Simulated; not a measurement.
Crystal: TiBr2.

```
Br Ti
1.0
     3.62900    0.00000    0.00000
    -1.81450    3.14281    0.00000
     0.00000    0.00000    6.49200
Br Ti
2 1
Cartesian
  1.8145 1.0476 4.8690
  0.0000 2.0952 1.6230
  0.0000 0.0000 0.0000
```

Base run:

* Program: an electronic-structure code
* Functional: PBEsol
* Potentials or basis: built-in PAW
* Cutoff: 420 eV (not typed: the program's choice for these potentials)
* k mesh: 8 × 8 × 4
* Occupations: fermi-dirac, width 0.05 eV
* Spin: no spin polarisation
* Hubbard terms: Ti d U = 3 eV

Its results: band gap on the k mesh none (metal or under the smearing width); pressure -1.5 GPa; largest force 0.283 eV/Å.

**Question.** After a change of settings the same cell gave: band gap on the k mesh none (metal or under the smearing width); pressure 3.6 GPa; largest force 0.160 eV/Å. Which change was it?
A. hubbard terms from Ti d U = 3 eV to Ti d U = 6 eV
B. hubbard terms from Ti d U = 3 eV to Ti d U = 8 eV
C. hubbard terms from Ti d U = 3 eV to none; hubbard projectors from ortho-atomic (the default) to none

**Answer.** B.

Caveats: the cell's inner coordinates are idealised or old, which leaves forces on the atoms; this functional lacks dispersion, which binds the layers, so the pressure and a relaxed spacing across them are unreliable; U without spin polarisation on a metal has little footing; the PAW data sets come from PBE, with cores solved anew for the run's functional, which leaves a small shift of forces and pressure.

Wall time of the runs with 3 atoms in the input: PBEsol band structure, 3.2 s; PBEsol+U band structure (7 runs), 3.6 to 4.9 s each. They ran on 2 threads of Intel Xeon Platinum 8488C (Sapphire Rapids). Launch command: `dft run input.yaml --threads 2 --pin off --max-ram 5632MiB --backend cpu --events-out ev --progress --plain --runs-dir out`. The times give a sense of scale, and aren't a controlled comparison. The hosts were shared with other jobs. The program was a development build.
